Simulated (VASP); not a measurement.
Runs of VASP 6.6.1 on Ca3PbO. The structure is cubic, space group Pm-3m (No. 221). The conventional cell has a = 4.847 Å, b = 4.847 Å, c = 4.847 Å, α = 90.00°, β = 90.00°, γ = 90.00°. Around Pb (site symmetry m-3m) lie 12 Ca at 3.43 Å. Ca (site symmetry 4/mmm) is surrounded by 2 O at 2.42 Å. O (site symmetry m-3m) has 6 Ca at 2.42 Å as nearest neighbours. 

```tsv
task	level	potentials or basis	spin	cell	k mesh	cutoff (eV)	smearing	gap on the mesh (eV)	pressure (GPa)	relaxed volume (Å³/atom)
single point	PBE	VASP PAW PBE potentials, release 64 (Pb_d, Ca_sv, O)	off	as given	6 × 6 × 6	520	gaussian 0.011 eV	none	(a)	-
relaxation of cell and atoms	LDA	VASP PAW LDA potentials, release 64 (Pb_d, Ca_sv, O)	off	relaxed	6 × 6 × 6	600	fermi-dirac 0.05 eV	none	0.0	21.24
relaxation of cell and atoms	PBEsol	VASP PAW PBE potentials, release 64 (Pb_d, Ca_sv, O)	off	relaxed	6 × 6 × 6	600	fermi-dirac 0.05 eV	none	0.0	22.18
band structure	PBE	VASP PAW PBE potentials, release 64 (Pb_d, Ca_sv, O)	SOC, no magnetisation	as given	5 × 5 × 5	520	fermi-dirac 0.05 eV	-	(b)	-
relaxation of cell and atoms	PBE	VASP PAW PBE potentials, release 64 (Pb_d, Ca_sv, O)	off	relaxed	6 × 6 × 6	600	fermi-dirac 0.05 eV	none	0.0	23.21
```

Problem. Fill in the values left out.

Solution. (a) 1.0; (b) 0.9.

Caveats: the PAW data sets were made with another functional, which shifts forces and pressure a little (some runs).

A k mesh can miss the band edges, and rows without SOC leave out spin-orbit coupling on Pb.

A gap of «none» marks a metal or a gap under the smearing width.

Wall-clock times with 5 atoms in the input: PBE single point, 27 s; LDA cell relaxation, 96 s; PBE cell relaxation, 1.9 min; PBEsol cell relaxation, 2.7 min; PBE band structure with spin-orbit coupling, 11 min. They ran on one MPI rank of Intel Xeon 6975P-C (Granite Rapids). Launch command of the longest: `mpirun -np 1 vasp_ncl > vasp.out`. The times give a sense of scale, and aren't a controlled comparison. The hosts were shared with other jobs, which can slow a run.
